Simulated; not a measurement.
Calculated with an electronic-structure code: ScPt, vacancy hop by nudged elastic band

Input:

```yaml
crystal:
  lattice:
    - [6.4531695, 0.0, 0.0]
    - [0.0, 6.4531695, 0.0]
    - [0.0, 0.0, 6.4531695]
  atoms:
    - { symbol: Pt, position: [-0.00025625, 0.00420512, 0.00112812] }
    - { symbol: Sc, position: [0.25214095, 0.25089503, 0.74754141] }
    - { symbol: Pt, position: [-0.00286848, -0.00696984, 0.49617083] }
    - { symbol: Sc, position: [0.25439947, 0.75109149, 0.24866996] }
    - { symbol: Pt, position: [-0.00569758, 0.50319215, 5.321e-05] }
    - { symbol: Sc, position: [0.24722418, 0.7518853, 0.75379218] }
    - { symbol: Pt, position: [0.00069268, 0.50159592, 0.50123365] }
    - { symbol: Sc, position: [0.74679123, 0.24938258, 0.25043178] }
    - { symbol: Pt, position: [0.49889701, -0.00274483, 0.00253068] }
    - { symbol: Sc, position: [0.74318886, 0.25561114, 0.7466507] }
    - { symbol: Pt, position: [0.50187564, -0.00182974, 0.50074126] }
    - { symbol: Sc, position: [0.75027626, 0.74947064, 0.24519182] }
    - { symbol: Pt, position: [0.50502139, 0.49654221, 0.00165157] }
    - { symbol: Sc, position: [0.74402937, 0.7486442, 0.7515797] }
    - { symbol: Pt, position: [0.50625286, 0.502733, 0.49726806] }
kpoints:
  mp_grid: { grid: [2, 2, 2] }
magnetization:
  spin_polarized: false
scf:
  occupations: { method: fermi_dirac, width: 0.1 }
hamiltonian:
  pseudopotentials: { kind: paw }
  xc: pbe
basis:
  ecutwfc: 420
neb:
  images: 3
  relax_end_points: true
  climbing: true
  f_tol: 0.05
  max_iterations: 40
  order_check: false
  final_atoms:
    - { symbol: Pt, position: [-0.00025625, 0.00420512, 0.00112812] }
    - { symbol: Sc, position: [0.25214095, 0.25089503, 0.74754141] }
    - { symbol: Pt, position: [-0.00286848, -0.00696984, 0.49617083] }
    - { symbol: Sc, position: [0.25439947, 0.75109149, 0.24866996] }
    - { symbol: Pt, position: [-0.00569758, 0.50319215, 5.321e-05] }
    - { symbol: Sc, position: [0.24722418, 0.7518853, 0.75379218] }
    - { symbol: Pt, position: [0.00069268, 0.50159592, 0.50123365] }
    - { symbol: Sc, position: [0.2508427, 0.24990659, 0.25625237] }
    - { symbol: Pt, position: [0.49889701, -0.00274483, 0.00253068] }
    - { symbol: Sc, position: [0.74318886, 0.25561114, 0.7466507] }
    - { symbol: Pt, position: [0.50187564, -0.00182974, 0.50074126] }
    - { symbol: Sc, position: [0.75027626, 0.74947064, 0.24519182] }
    - { symbol: Pt, position: [0.50502139, 0.49654221, 0.00165157] }
    - { symbol: Sc, position: [0.74402937, 0.7486442, 0.7515797] }
    - { symbol: Pt, position: [0.50625286, 0.502733, 0.49726806] }
```

The command:

```bash
dft run input.yaml --threads 4 --pin off --max-ram 8192MiB --backend cpu --events-out ev --progress --plain --runs-dir out
```

Origin of the cell: a database entry, scaled a little.

The cell is 2×2×2 cells of ScPt with one Sc taken out; atom 8 (Sc) hops into the empty site, 3.20 Å away before the end points are relaxed. All atoms were shaken by about 0.02 Å first.

Output (shortened):

```
SCF iter   1: F=—  HF=-115149.541576 eV  Δρ=3.66e-3  dr2=6.15e-2
SCF iter   2: F=—  HF=-115149.537856 eV  Δρ=1.38e-3  dr2=4.84e-3
SCF iter   3: F=—  HF=-115149.537676 eV  Δρ=8.12e-4  dr2=2.67e-3
SCF iter   4: F=—  HF=-115149.537293 eV  Δρ=2.60e-4  dr2=2.93e-4
SCF iter   5: F=—  HF=-115149.537268 eV  Δρ=4.51e-5  dr2=1.13e-5
SCF iter   6: F=—  HF=-115149.537048 eV  Δρ=1.19e-5  dr2=5.33e-7
SCF iter   7: F=-115149.537048 eV  HF=-115149.537048 eV  Δρ=4.70e-6  dr2=9.00e-8
NEB iter   1: max|band force component| = 6.560e0 eV/Å  barrier→ = 5.4997 eV  barrier← = 5.4993 eV  Δτ_max = 0.2000 Å  (52 SCF iters)
NEB iter   2: max|band force component| = 2.368e0 eV/Å  barrier→ = 2.5681 eV  barrier← = 2.5676 eV  Δτ_max = 0.1984 Å  (27 SCF iters)
NEB iter   3: max|band force component| = 1.053e0 eV/Å  barrier→ = 1.1497 eV  barrier← = 1.1492 eV  Δτ_max = 0.1972 Å  (27 SCF iters)
NEB iter   4: max|band force component| = 5.515e-1 eV/Å  barrier→ = 0.3775 eV  barrier← = 0.3770 eV  Δτ_max = 0.1968 Å  (27 SCF iters)
NEB iter   5: max|band force component| = 1.348e0 eV/Å  barrier→ = 0.4357 eV  barrier← = 0.4353 eV  Δτ_max = 0.0966 Å  (26 SCF iters)
NEB iter   6: max|band force component| = 3.311e-1 eV/Å  barrier→ = 0.1782 eV  barrier← = 0.1777 eV  CI = image 2  Δτ_max = 0.2000 Å  (22 SCF iters)
NEB iter   7: max|band force component| = 4.826e-1 eV/Å  barrier→ = 0.2819 eV  barrier← = 0.2814 eV  CI = image 2  Δτ_max = 0.1987 Å  (24 SCF iters)
NEB iter   8: max|band force component| = 3.333e-1 eV/Å  barrier→ = 0.3269 eV  barrier← = 0.3264 eV  CI = image 2  Δτ_max = 0.0712 Å  (23 SCF iters)
NEB iter   9: max|band force component| = 1.190e-1 eV/Å  barrier→ = 0.2887 eV  barrier← = 0.2883 eV  CI = image 2  Δτ_max = 0.0407 Å  (22 SCF iters)
NEB iter  10: max|band force component| = 4.348e-2 eV/Å  barrier→ = 0.2786 eV  barrier← = 0.2782 eV  CI = image 2  Δτ_max = 0.0160 Å  (20 SCF iters)
NEB iter  11: max|band force component| = 4.776e-2 eV/Å  barrier→ = 0.2768 eV  barrier← = 0.2763 eV  CI = image 2  Δτ_max = 0.0103 Å  (7 SCF iters)
NEB iter  12: max|band force component| = 6.417e-2 eV/Å  barrier→ = 0.2759 eV  barrier← = 0.2755 eV  CI = image 2  Δτ_max = 0.0101 Å  (6 SCF iters)
NEB iter  13: max|band force component| = 1.900e-2 eV/Å  barrier→ = 0.2752 eV  barrier← = 0.2748 eV  CI = image 2  Δτ_max = 0.0094 Å  (18 SCF iters)
NEB iter  14: max|band force component| = 2.731e-2 eV/Å  barrier→ = 0.2747 eV  barrier← = 0.2742 eV  CI = image 2  Δτ_max = 0.0118 Å  (6 SCF iters)
NEB iter  15: max|band force component| = 6.151e-2 eV/Å  barrier→ = 0.2740 eV  barrier← = 0.2736 eV  CI = image 2  Δτ_max = 0.0150 Å  (6 SCF iters)
NEB iter  16: max|band force component| = 1.883e-2 eV/Å  barrier→ = 0.2731 eV  barrier← = 0.2727 eV  CI = image 2  Δτ_max = 0.0174 Å  (18 SCF iters)
NEB iter  17: max|band force component| = 1.651e-2 eV/Å  barrier→ = 0.2720 eV  barrier← = 0.2715 eV  CI = image 2  Δτ_max = 0.0150 Å  (6 SCF iters)
NEB iter  18: max|band force component| = 5.850e-2 eV/Å  barrier→ = 0.2713 eV  barrier← = 0.2708 eV  CI = image 2  Δτ_max = 0.0167 Å  (6 SCF iters)
NEB iter  19: max|band force component| = 1.604e-2 eV/Å  barrier→ = 0.2704 eV  barrier← = 0.2699 eV  CI = image 2  Δτ_max = 0.0000 Å  (18 SCF iters)
--- NEB band (5 images, 19 band iterations, 361 SCF iterations, 237 more in tests of the images' electronic states and relaxations of end points) ---
  forward barrier  = 0.270360 eV
  backward barrier = 0.269916 eV
  lagrangian_above_aufbau_ev (what the smearing adds, to first order; not taken off the barriers): saddle image -0.128968 eV, end points -0.161540 and -0.165709 eV
  climbing image's point = of an order that was not read
  energies are F+E_penalty+E_count in eV, relative to image 0
  image     s (Å)  Δ vs image 0  max|band force component| (eV/Å)
      0    0.0000      0.000000                                 —
      1    1.1827      0.003337                          1.041e-2
  *   2    2.3654      0.270360                          1.604e-2
      3    3.8320      0.004371                          7.983e-3
      4    5.2985      0.000444                                 —
```

The converged band:

```
image  path over all atoms (Å)  ΔF (eV)  Sc x     y  z (Å)
    0                     0.00    0.000  4.85  1.67   1.68
    1                     1.18    0.003  4.24  1.68   1.62
    2                     2.37    0.270  3.21  1.62   1.61
    3                     3.83    0.004  2.17  1.63   1.68
    4                     5.30    0.000  1.28  1.60   1.69
```

Relaxed start, forces in eV/Å:

```xyz
15
Lattice="6.453 0.000 0.000 0.000 6.453 0.000 0.000 0.000 6.453" Properties=species:S:1:pos:R:3:forces:R:3 pbc="T T T" image=0
Pt    0.195    0.241    0.104   -0.004   -0.002    0.001
Sc    1.589    1.691    4.514    0.000   -0.001   -0.002
Pt    0.208   -0.158    2.917    0.003   -0.001    0.000
Sc    1.619    4.165    1.639    0.000   -0.002   -0.004
Pt   -0.115    3.143   -0.134    0.002    0.003    0.000
Sc    1.624    4.936    4.958    0.002    0.000    0.000
Pt   -0.194    3.404    3.423   -0.003    0.000    0.004
Sc    4.854    1.674    1.677   -0.001   -0.002   -0.001
Pt    2.945    0.201    0.340    0.003   -0.001    0.000
Sc    4.819    1.460    4.815    0.000    0.003   -0.002
Pt    3.103   -0.087    3.130   -0.002   -0.001    0.003
Sc    4.827    4.906    1.519    0.000    0.003    0.000
Pt    3.282    3.073   -0.182    0.000    0.004    0.002
Sc    4.847    5.079    4.961   -0.001   -0.007   -0.003
Pt    3.449    3.402    3.391    0.002    0.003    0.001
```

Highest image (2), forces in eV/Å:

```xyz
15
Lattice="6.453 0.000 0.000 0.000 6.453 0.000 0.000 0.000 6.453" Properties=species:S:1:pos:R:3:forces:R:3 pbc="T T T" image=2
Pt    0.122    0.124    0.149    0.000   -0.007    0.004
Sc    1.602    1.673    4.878   -0.005    0.000   -0.004
Pt    0.207    0.334    2.925    0.004    0.011    0.003
Sc    1.600    4.668    1.590    0.000    0.005   -0.003
Pt   -0.206    2.895    0.300    0.003   -0.008   -0.006
Sc    1.356    4.757    4.837    0.007    0.001   -0.001
Pt   -0.127    3.107    3.077    0.004    0.005   -0.005
Sc    3.210    1.616    1.612   -0.023   -0.012    0.005
Pt    3.113   -0.211   -0.215    0.010    0.008   -0.007
Sc    4.848    1.557    4.799   -0.001    0.004    0.001
Pt    3.067   -0.209    3.422    0.004   -0.004   -0.002
Sc    4.850    5.015    1.635   -0.008    0.008   -0.001
Pt    3.388    3.439   -0.198    0.007    0.001    0.010
Sc    5.093    4.927    4.841   -0.011   -0.003   -0.001
Pt    3.332    3.440    3.440    0.009   -0.009    0.007
```

Relaxed end, forces in eV/Å:

```xyz
15
Lattice="6.453 0.000 0.000 0.000 6.453 0.000 0.000 0.000 6.453" Properties=species:S:1:pos:R:3:forces:R:3 pbc="T T T" image=4
Pt   -0.284    0.247   -0.174   -0.002    0.000   -0.002
Sc    1.734    1.642    4.939    0.001   -0.004   -0.002
Pt    0.161   -0.218    3.377    0.002    0.000   -0.001
Sc    1.592    4.812    1.462   -0.006    0.005   -0.003
Pt   -0.117    3.147   -0.076    0.002    0.003   -0.002
Sc    1.730    4.878    5.074    0.003    0.003    0.001
Pt    0.200    3.424    3.423   -0.003    0.005    0.000
Sc    1.284    1.600    1.687   -0.002   -0.007    0.002
Pt    3.361    0.146    0.226    0.000   -0.002   -0.001
Sc    4.868    1.620    4.165    0.000   -0.004    0.002
Pt    3.047   -0.055    3.118    0.000    0.000    0.000
Sc    4.902    4.844    1.676    0.008   -0.001    0.000
Pt    3.549    2.894    0.211    0.001    0.002    0.001
Sc    4.742    4.827    4.905    0.000    0.004    0.001
Pt    3.084    3.325    3.096   -0.003   -0.004    0.004
```

Barrier of this path: 0.27 eV forwards, 0.27 eV backwards, after 19 band iterations.

Caveats: no moments, though an odd count or open d shells may carry them; no spin-orbit coupling, though heavy elements are present; the k mesh is coarse if the cell is a metal; a small cell with a neutral vacancy and no spin, whose shape can make like sites unlike; the cell is held at a rescaled volume, and strain moves barriers; the hop was drawn among near neighbours and need not be the easiest path; few images and a loose tolerance, and neither the top nor the ends were tested for their order; another atom moves far along the path.

It ran for 7 min on 4 threads of Arm Neoverse V1, on a shared host, peak memory 1.6 GiB, from the program's own first density.
